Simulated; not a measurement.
## Be$_{2}$B, one cell by several methods

```xyz
3
Lattice="0.0000 2.3350 2.3350 2.3350 0.0000 2.3350 2.3350 2.3350 0.0000" Properties=species:S:1:pos:R:3 pbc="T T T"
Be    1.1675    1.1675    1.1675
Be    3.5025    3.5025    3.5025
B     0.0000    0.0000    0.0000
```

Atoms are numbered in the order listed.

The cell comes from COD entry 9009052, which wasn't checked; take it as a given geometry.

Levels of theory: DFT, PBEsol, PAW with the program's default frozen-core files, scalar-relativistic; DFT, PBEsol, all-electron PAW with datasets made for the crystal, scalar-relativistic; DFT, PBEsol, all-electron LAPW, scalar-relativistic.

For PAW: a Γ-centred 12×12×12 k mesh, Fermi–Dirac smearing of 0.03 eV, cutoff 420 eV, no spin polarisation; the PAW files were made with PBE, and the program remakes their frozen cores for this functional. The crystal-made all-electron datasets (AE datasets) take a cutoff of 260 eV at this cell. LAPW targets a basis error of 1 meV/atom. The runs share mesh, smearing and spin set-up. Plane-wave (PAW) pressures include the program's estimate of the Pulay term.

Stress and pressure are positive in compression.

Levels count from the Fermi level.

```tsv
quantity	PAW	AE datasets	LAPW
pressure (GPa)	-9.92	-9.99	-9.99
highest filled level at U (eV)	-1.665	-1.665	-1.665
lowest empty level at U (eV)	4.466	4.467	4.467
highest filled level at Γ (eV)	-10.994	-10.992	-10.992
lowest empty level at Γ (eV)	2.671	2.672	2.672
highest filled level at L (eV)	-6.306	-6.307	-6.307
lowest empty level at L (eV)	0.570	0.570	0.570
```

PAW's pressure differs from the LAPW value by +0.07 GPa.

Run times: 3 timed runs behind this (inputs of 3 atoms) needed 6.1 to 24 s of wall time each, on one thread of Arm Neoverse V1. Launch command: `dft run input.yaml --threads 1 --pin off --max-ram 4096MiB --backend cpu --events-out ev --progress --plain --runs-dir out`. The hosts were shared, and the program was a development build.
